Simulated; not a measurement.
Nb2O5: moving O off its site

Nb2O5, C2, a = 6.091 Å, b = 5.152 Å, c = 5.763 Å, β = 118.5°. The structure is a Materials Project entry; whether it is the stable form wasn't checked. The program: r2SCAN, PAW, 500 eV, Γ-centred 8×8×6 mesh on 7 atoms, Gaussian smearing 0.05 eV; no spin polarisation.

```xyz
7
Lattice="3.0453 -2.5762 0.0038 3.0453 2.5762 0.0038 -2.7523 0.0000 5.0638" Properties=species:S:1:pos:R:3 pbc="T T T"
Nb    2.9867    0.2039    3.5791
Nb    0.3516    0.2039    1.4923
O     1.6691   -1.1247    2.5357
O     0.7978    1.1004    3.2795
O    -1.5809    0.3195    4.8800
O     4.9192    0.3195    0.1915
O     2.5405    1.1004    1.7919
```

Atom 4 (O) moves by x along the unit vector (0.577, 0.577, 0.577), with its periodic images; all else is held. y is the free energy of the cell over the start, F the force along the path summed over the moved atoms.

| x (Å) | y (meV) | F (eV/Å) |
| --- | --- | --- |
| -0.450 | ? | ? |
| -0.300 | 869.8 | 6.42 |
| -0.150 | 196.2 | 2.75 |
| 0.000 | 0.0 | 0.00 |
| 0.300 | 607.7 | -3.77 |
| 0.450 | 1282.2 | -5.20 |

Q: Fit y = c2 x² + c3 x³ + c4 x⁴ to the energies of the other rows, give the force constant, and predict energy and force of the missing row.

A: Least squares on the rows shown. y = 7958.9 x² − 4854.9 x³ + 2754.7 x⁴. The force constant is 2 c2 = 15.9 eV/Å² (for all images moving together, not for a lone atom). The force −dy/dx at the missing row is 11.12 eV/Å (computed 11.40). At x = -0.450 the fit asked for gives 2167.0 meV. The run gave 2186.6 meV, so the fit is 19.6 meV too low, a small miss on the scale of the series. The form still works here, 20 % of the fitted range beyond its end.

Cost: 6 of the runs behind this (r2SCAN single point; inputs of 7 atoms) took 29 to 96 s of wall time each (median 87 s), on 2 threads of Arm Neoverse V2 or Intel Xeon at 2.5 GHz (Skylake/Cascade Lake). Launch command: `dft run input.yaml --threads 2 --pin off --max-ram 5120MiB --backend cpu --events-out ev --progress --plain --runs-dir out`. The hosts were shared with other jobs. The program was a development build.
